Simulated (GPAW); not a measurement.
# BaLiF3 in GPAW: convergence with bands over the usual count

BaLiF3:

```
Ba F Li
1.0
     3.98858    0.00000    0.00000
     0.00000    3.98858    0.00000
     0.00000    0.00000    3.98858
Ba F Li
1 3 1
Cartesian
  0.0000 0.0000 0.0000
  1.9943 0.0000 1.9943
  1.9943 1.9943 0.0000
  0.0000 1.9943 1.9943
  1.9943 1.9943 1.9943
```

The cell comes from a database or a generator and needn't be the stable form of this composition.

| Property | Result |
| --- | --- |
| Program | GPAW 26.7.0 |
| Task | convergence study |
| Functional | PBE |
| Potentials or basis | GPAW PAW data sets (gpaw-data 1.2.1) |
| Cutoff | 800 eV |
| Basis | pw |
| k mesh | 5 × 5 × 5 |
| Occupations | fermi-dirac, width 0.05 eV |
| Spin | no spin polarisation |

These are the settings of the first run; the series varies bands over the usual count, with any setting tied to it.

Hardware: 1 thread of Arm Neoverse V1, with other jobs on the host.

```
bands over the usual count  energy less the tightest run, at zero smearing (meV/atom)  SCF cycles  CPU time (s)  peak memory (GiB)
                      0.72                                                       0.00           9            16               0.17
                       0.8                                                       0.00          10            18               0.18
                       0.9                                                       0.00          10            19               0.18
                         1                                                       0.00          10            20               0.18
                       1.3                                                       0.00          10            25               0.19
                       1.7                                                       0.00          10            35               0.19
                       2.5                                                       0.00          11            58               0.21
```

Against the tightest run, the energy stays within 1 meV/atom from 0.72 on. The tightest run that finished is the yardstick and may itself not be fully converged.
